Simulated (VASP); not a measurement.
# Chlorides under 4 functionals: optical spectrum of independent particles

VASP 6.6.1; each system has one starting cell and one k mesh. ENCUT: 300 eV.

LDA runs on LDA potentials, the others on PBE ones.

ε at zero frequency, electronic:

| Functional | SrCl₂ (Fm-3m) | CsPbCl₃ (R32) | CsPbCl₃ (Pm-3m) |
|---|---|---|---|
| LDA | 3.33 | 4.41 | 4.53 |
| PBE | 3.19 | 4.08 | 4.20 |
| PBEsol | 3.26 | 4.25 | 4.37 |
| r2SCAN | 2.96 | 3.65 | 3.76 |

LDA above PBE for every system; PBEsol above PBE for every system; r2SCAN below PBE for every system.

Refractive index at 1064 nm:

| Functional | SrCl₂ (Fm-3m) | CsPbCl₃ (R32) | CsPbCl₃ (Pm-3m) |
|---|---|---|---|
| LDA | 1.84 | 2.17 | 2.20 |
| PBE | 1.79 | 2.07 | 2.11 |
| PBEsol | 1.81 | 2.12 | 2.16 |
| r2SCAN | 1.73 | 1.94 | 1.98 |

LDA above PBE for every system; PBEsol above PBE for every system; r2SCAN below PBE for every system.

Limits: The pull between electron and hole is left out; spin-orbit coupling is left out, which matters most with heavy elements; the meshes are coarse for spectra: peaks stand apart that denser ones merge, and ε at zero frequency can come out too high, most of all with small gaps; the onset follows the functional's gap, which semilocal functionals make too small; ε is a mean over the tensor's diagonal, which can differ by direction outside cubic crystals.

## Input for SrCl₂ under LDA

INCAR:
```
ALGO = Normal
CSHIFT = 0.1
EDIFF = 1E-7
ENCUT = 300
GGA = CA
ISMEAR = 0
KPAR = 4
LASPH = True
LCHARG = False
LOPTICS = True
LWAVE = True
NBANDS = 32
NEDOS = 2000
PREC = Accurate
SIGMA = 0.02
```

KPOINTS:
```
k-points
0
Gamma
  6 6 6
```

POSCAR:
```
SrCl2
1.0
    0.0000000000      3.4883500000      3.4883500000
    3.4883500000      0.0000000000      3.4883500000
    3.4883500000      3.4883500000      0.0000000000
Sr Cl
1 2
Direct
    0.0000000000      0.0000000000      0.0000000000
    0.7500000000      0.7500000000      0.7500000000
    0.2500000000      0.2500000000      0.2500000000
```

Commands:
```
cat potpaw_LDA.64/Sr_sv/POTCAR potpaw_LDA.64/Cl/POTCAR > POTCAR
mpirun -np 4 vasp_std > vasp.out
```

Run times: 12 timed runs behind this (inputs of 3 to 5 atoms) needed 4.7 to 98 s of wall time each (median 19 s), on 4 MPI ranks of AMD EPYC 9R14 (Zen 4) or AMD EPYC 9R45 (Zen 5). The hosts were shared with other jobs, which can slow a run.
